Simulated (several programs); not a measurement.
# What each method gives for Cs3Sb (Fm-3m)

Cs3Sb (Fm-3m) from a database of computed structures, relaxed with r2SCAN in the unnamed code, was computed with several methods. The symmetry is Fm-3m (No. 225, cubic); a = 9.215 Å in the conventional setting, 48.90 Å³ an atom. Cs has 4 Sb at 3.99 Å and 4 Cs at 3.99 Å; Cs has 8 Cs at 3.99 Å; Sb has 8 Cs at 3.99 Å. Spin-unpolarised throughout; all numbers are computed.

```cif
data_structure
_symmetry_space_group_name_H-M 'P 1'
_symmetry_Int_Tables_number 1
_cell_length_a 6.5156
_cell_length_b 6.5156
_cell_length_c 6.5156
_cell_angle_alpha 60.000
_cell_angle_beta 60.000
_cell_angle_gamma 60.000
_cell_volume 195.60
loop_
_atom_site_label
_atom_site_type_symbol
_atom_site_fract_x
_atom_site_fract_y
_atom_site_fract_z
_atom_site_occupancy
Cs1 Cs 0.75000 0.75000 0.75000 1
Cs2 Cs 0.25000 0.25000 0.25000 1
Cs3 Cs 0.50000 0.50000 0.50000 1
Sb1 Sb 0.00000 0.00000 0.00000 1
```

Gaps and times are for a single point on this cell; volume and bulk modulus come from each method's own relaxation or energy curve at fixed shape. Times are rough, from shared hosts (Arm Neoverse N1; Intel Xeon Platinum 8488C). A dagger marks a closed or tiny gap in a crystal that DFT finds insulating: a failure of the method or a wrong SCF state. PM6 (MOPAC), PM7 (MOPAC), GFN1-xTB (tblite), GFN2-xTB (tblite) treat a cluster of cells at its zone centre, which samples few k points: where these miss a band edge, the gap comes out too large for that reason alone. Gaps from k meshes are read at a limited set of points (mesh, symmetry points, PBE's band edges), so each method's own least gap may be somewhat smaller. xTB and the PM methods were fitted mostly to molecules, and can miss a solid's gap by electronvolts. Minimal bases can be far off for gaps. Times of the plane-wave ladder aren't listed, since it ran on unlike processors and cards. G0W0 is at finite bands, cutoff and mesh. d marks a direct gap, i an indirect one (no mark: not told apart), a dash a value that wasn't computed or didn't pass its checks.

```csv
method,kind,gap (eV),own volume (Å³/atom),bulk modulus (GPa),atoms computed,processor time
PBEsol,semilocal,–,46.10,–,4,–
GFN1-xTB (tblite),tight binding,0.00†,–,–,cluster,–
GFN2-xTB (tblite),tight binding,3.04,–,–,cluster,–
PM7 (MOPAC),semi-empirical,2.44,–,–,cluster,–
light PBE (260 eV and a coarse mesh),light plane-wave,0.68 i,–,–,4,2.6 s
PM6 (MOPAC),semi-empirical,2.85,–,–,cluster,–
LDA,semilocal,0.51 i,42.83,–,4,–
PBE,semilocal,0.75 i,50.83,10,4,–
r2SCAN,semilocal,1.28 i,48.90,12,4,–
PBE/SZV (CP2K),small basis,overlap 0.10†,–,–,4,–
PBE+SOC,semilocal,0.65 i,–,–,4,–
PBE/DZVP (CP2K),small basis,0.76 i,52.05,9,4,–
G0W0@PBE (140 eV screening cutoff),many-body,1.32,–,–,4,–
G0W0@LDA (140 eV screening cutoff),many-body,1.20,–,–,4,–
HSE06,hybrid,1.32 i,–,–,4,–
PBE0,hybrid,1.91 i,–,–,4,–
DDH-PBE0,hybrid,1.32 i,–,–,4,–
G0W0@HSE06 (140 eV screening cutoff),many-body,1.64,–,–,4,–
G0W0@r2SCAN (210 eV screening cutoff),many-body,1.58,–,–,4,–
```

Against HSE06 (1.32 eV) and with closed or daggered gaps left aside, the nearest gap at the points sampled is that of G0W0@PBE (140 eV screening cutoff) (0.00 eV) and the farthest that of GFN2-xTB (tblite) (+1.72 eV). HSE06 is only a yardstick of convenience, and nearness to it can be luck.

Volumes against r2SCAN's: PBEsol -5.7 %, LDA -12.4 %, PBE +3.9 %, PBE/DZVP (CP2K) +6.5 %.

Runs without a result: GLLB-SC (GPAW) (single point), PBE/single zeta (GPAW) (single point).

Only the rows marked +SOC include spin-orbit coupling.
